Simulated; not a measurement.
ZrW₂: reading a single point

```
CELL_PARAMETERS angstrom
0.00000 3.79541 3.79541
3.79541 0.00000 3.79541
3.79541 3.79541 0.00000
ATOMIC_POSITIONS crystal
W 0.62500 0.62500 0.62500
W 0.12500 0.62500 0.62500
W 0.62500 0.62500 0.12500
W 0.62500 0.12500 0.62500
Zr 0.00000 0.00000 0.00000
Zr 0.25000 0.25000 0.25000
```

Single point with r2SCAN, no spin polarisation. Cutoff 500 eV, PAW datasets, 8×8×8 Γ-centred k mesh, fermi-dirac filling (width 0.1 eV).

Problem. Is it stable against the elements?

Solution. -0.14 eV an atom against the elements' usual phases (free molecules for gases, crystals otherwise, with no correction for O₂ or N₂), so it is bound against them; other compounds may still compete. Relaxing would lower it.

Problem. How is the charge shared?

Solution. Bader charges in e: Zr +1.54, W -0.77. In the mean Zr gives up most and W takes most.

Problem. What do density and ELF say about some of the short contacts?

Solution. W–W at 2.68 Å: least valence density 0.44 e/Å³ and ELF 0.32 there. W–Zr at 3.15 Å: least valence density 0.21 e/Å³ and ELF 0.27 there. Zr–Zr at 3.29 Å: least valence density 0.14 e/Å³ and ELF 0.14 there. These are pseudo-fields; inside the PAW spheres they differ from the all-electron ones.

Problem. What does the stress say?

Solution. The pressure is 3.5 GPa (compression positive), so with the atoms held at these fractions the cell would first expand.

Problem. Metal or insulator?

Solution. It is a metal, with about 2.5 states/eV a cell as the mean within 0.25 eV of the Fermi level, mostly W d (58 %) and Zr d (28 %).

Origin: a database entry at a rescaled volume.

Run time: the run behind this (6 atoms in its input) took 1.9 min of wall time on one thread (processor not recorded). The program was a development build.
